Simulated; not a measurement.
ZrAl3:

```
CELL_PARAMETERS angstrom
-1.97225 1.97225 4.48094
1.97225 -1.97225 4.48094
1.97225 1.97225 -4.48094
ATOMIC_POSITIONS crystal
Zr 0.00000 0.00000 0.00000
Al 0.25000 0.75000 0.50000
Al 0.75000 0.25000 0.50000
Al 0.50000 0.50000 0.00000
```

The cell comes from a database or a generator and needn't be the stable form of this composition.

* Program: an electronic-structure code
* Task: single point
* Functional: PBE
* Potentials or basis: built-in PAW
* Cutoff: 420 eV (not typed: the program's choice for these potentials)
* k mesh: 10 × 10 × 10
* Occupations: fermi-dirac, width 0.05 eV
* Spin: no spin polarisation

On this cell: pressure 1.5 GPa; largest force under 0.003 eV/Å; band gap on the k mesh none (metal or under the smearing width).

The same run follows on a disturbed copy (atoms moved at random, drawn with an rms of 0.05 Å):

```
Zr Al
1.0
    -1.97225    1.97225    4.48094
     1.97225   -1.97225    4.48094
     1.97225    1.97225   -4.48094
Zr Al
1 3
Direct
  0.01233 0.01078 0.01741
  0.25424 0.76202 0.52085
  0.74598 0.25037 0.50382
  0.49174 0.50224 0.99545
```

**Question.** What does the disturbed cell give?

**Answer.** The energy (extrapolated to zero smearing) moves by +10.2 meV/atom; pressure 1.7 GPa; largest force 0.804 eV/Å; band gap on the k mesh none (metal or under the smearing width).

Forces on the atoms (eV/Å):
```
Zr  -0.126 -0.633 -0.480
Al  -0.200 -0.097  0.239
Al   0.141  0.151  0.319
Al   0.184  0.578 -0.078
```

Stress tensor (GPa, compression positive):
```
 1.71  0.14 -0.03
 0.14  1.70  0.01
-0.03  0.01  1.83
```

Time and hardware: of two timed runs behind this (PBE single point; inputs of 4 atoms), the shorter took 2.2 s of wall time and the longer 18 s, on 2 threads of Intel Xeon 6975P-C (Granite Rapids). Launch command: `dft run input.yaml --threads 2 --pin off --max-ram 5120MiB --backend cpu --events-out ev --progress --plain --runs-dir out`. The hosts were shared with other jobs. The program was a development build.
